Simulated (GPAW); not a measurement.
Fe:

```
Fe
1.0
     0.00000    1.94174    1.96511
     1.49844    0.00000    1.96511
     1.49844    1.94174    0.00000
Fe
1
Direct
  0.00000 0.00000 0.00000
```

Program: GPAW 26.7.0. Alike in all runs: task band structure; potentials or basis PAW data sets generated in the run's folder for this functional, pw; spin collinear, ferromagnetic start; cell as given; k mesh 11 × 11 × 11; cutoff (eV) 600; smearing fermi-dirac 0.05 eV.

Question: Order these runs on this cell by their pressure, lowest first.
A. level PBEsol+U; U Fe d U = 1 eV
B. level PBEsol+U; U Fe d U = 8 eV
C. level PBEsol
D. level PBEsol+U; U Fe d U = 4 eV
E. level PBEsol+U; U Fe d U = 6 eV

Answer: C (-7.2 GPa), A (3.7 GPa), D (21.7 GPa), E (34.6 GPa), B (42.7 GPa).

Caveats: the U is typed as a test and isn't derived for this compound (some runs); the pressure on the cell as given is tens of GPa (some runs).

Not every run made on this cell is shown here.

Wall-clock times: PBEsol band structure, 45 s; PBEsol+U band structure (4 runs), 46 to 90 s each. They ran on one thread of Arm Neoverse V2. Each time covers all that its run computed. The hosts were shared, so the times are rough.
